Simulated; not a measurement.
# LaCo2As2: frozen-core PAW against all-electron methods

```yaml
crystal:
  lattice:
    - [-2.02220, 2.02220, 5.26000]
    - [2.02220, -2.02220, 5.26000]
    - [2.02220, 2.02220, -5.26000]
  atoms:
    - { symbol: La, position: [0.00000, 0.00000, 0.00000] }
    - { symbol: Co, position: [0.75000, 0.25000, 0.50000] }
    - { symbol: Co, position: [0.25000, 0.75000, 0.50000] }
    - { symbol: As, position: [0.36199, 0.36199, 0.00000] }
    - { symbol: As, position: [0.63801, 0.63801, 0.00000] }
```

Atom numbers follow the list: La1, Co2, Co3, As4, As5.

The structure is an experimental refinement, used without relaxation.

The magnetic state is the one reached from the start moments; no search over orders was made, so it needn't be the ground state.

No spin–orbit coupling, which matters for the heavy atoms here.

Levels of theory: DFT, PBE, PAW with the program's default frozen-core files, scalar-relativistic; DFT, PBE, all-electron LAPW, scalar-relativistic.

For PAW: a Γ-centred 12×12×12 k mesh, Fermi–Dirac smearing of 0.08 eV, cutoff 420 eV, spin-polarised from start moments Co2 2, Co3 2 μB. LAPW targets a basis error of 0.5 meV/atom. The runs share mesh, smearing and spin set-up. Plane-wave (PAW) pressures include the program's estimate of the Pulay term.

Stress and pressure are positive in compression.

Levels count from the Fermi level.

PAW results:

```tsv
quantity	PAW
pressure (GPa)	1.33
stress xx (GPa)	1.40
stress zz (GPa)	1.19
force on As4, z (eV/Å)	-0.081
moment of the cell (μB)	1.629
highest filled spin-up level at S0 (eV)	-0.385
lowest empty spin-up level at S0 (eV)	0.973
highest filled spin-up level at Γ (eV)	-0.801
lowest empty spin-up level at Γ (eV)	0.906
highest filled spin-up level at P (eV)	-0.413
lowest empty spin-up level at P (eV)	2.084
```

(1) What does full-potential LAPW give for the same quantities?

Answers

(1) 
```json
{"quantity": "pressure (GPa)", "LAPW": "1.37"}
{"quantity": "stress xx (GPa)", "LAPW": "1.47"}
{"quantity": "stress zz (GPa)", "LAPW": "1.16"}
{"quantity": "force on As4, z (eV/Å)", "LAPW": "-0.083"}
{"quantity": "moment of the cell (μB)", "LAPW": "1.630"}
{"quantity": "highest filled spin-up level at S0 (eV)", "LAPW": "-0.387"}
{"quantity": "lowest empty spin-up level at S0 (eV)", "LAPW": "0.972"}
{"quantity": "highest filled spin-up level at Γ (eV)", "LAPW": "-0.800"}
{"quantity": "lowest empty spin-up level at Γ (eV)", "LAPW": "0.910"}
{"quantity": "highest filled spin-up level at P (eV)", "LAPW": "-0.410"}
{"quantity": "lowest empty spin-up level at P (eV)", "LAPW": "2.096"}
```

Cost: of two timed runs behind this (inputs of 5 atoms), the shorter took 98 s of wall time and the longer 6.4 min, on 2 threads of Intel Xeon 6975P-C (Granite Rapids). Launch command: `dft run input.yaml --threads 2 --pin off --max-ram 10240MiB --backend cpu --events-out ev --progress --plain --runs-dir out`. The hosts were shared with other jobs. The program was a development build.
